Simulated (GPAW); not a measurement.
Crystal: BaTaO3.

```
Ta Ba O
1.0
     4.13085    0.00000    0.00000
     0.00000    4.13085    0.00000
     0.00000    0.00000    4.13085
Ta Ba O
1 1 3
Direct
  0.50000 0.50000 0.50000
  0.00000 0.00000 0.00000
  0.50000 0.50000 0.00000
  0.50000 0.00000 0.50000
  0.00000 0.50000 0.50000
```

The cell comes from a database or a generator and needn't be the stable form of this composition.

Base run:

- Program: GPAW 26.7.0
- Functional: PBEsol
- Potentials or basis: PAW data sets generated in the run's folder for this functional
- Cutoff: 800 eV
- Basis: pw
- k mesh: 7 × 7 × 7
- Occupations: fermi-dirac, width 0.05 eV
- Spin: no spin polarisation
- Hubbard terms: Ta d U = 4 eV

Its results: pressure -3.8 GPa.

Task: The run is repeated on the same cell with these changes: hubbard terms from Ta d U = 4 eV to Ta d U = 3 eV. What comes out?

Result: Pressure -4.6 GPa.

Caveats: an odd number of electrons without spin polarisation forces a metal; a magnetic or distorted state may lie lower; U without spin polarisation on a metal has little footing.

Not every run made on this cell is shown here.

Timing: of two timed runs behind this (PBEsol+U band structure; inputs of 5 atoms), the shorter needed 4.6 min of wall time and the longer 4.7 min, on one thread of Intel Xeon Platinum 8488C (Sapphire Rapids). The hosts were shared with other jobs.
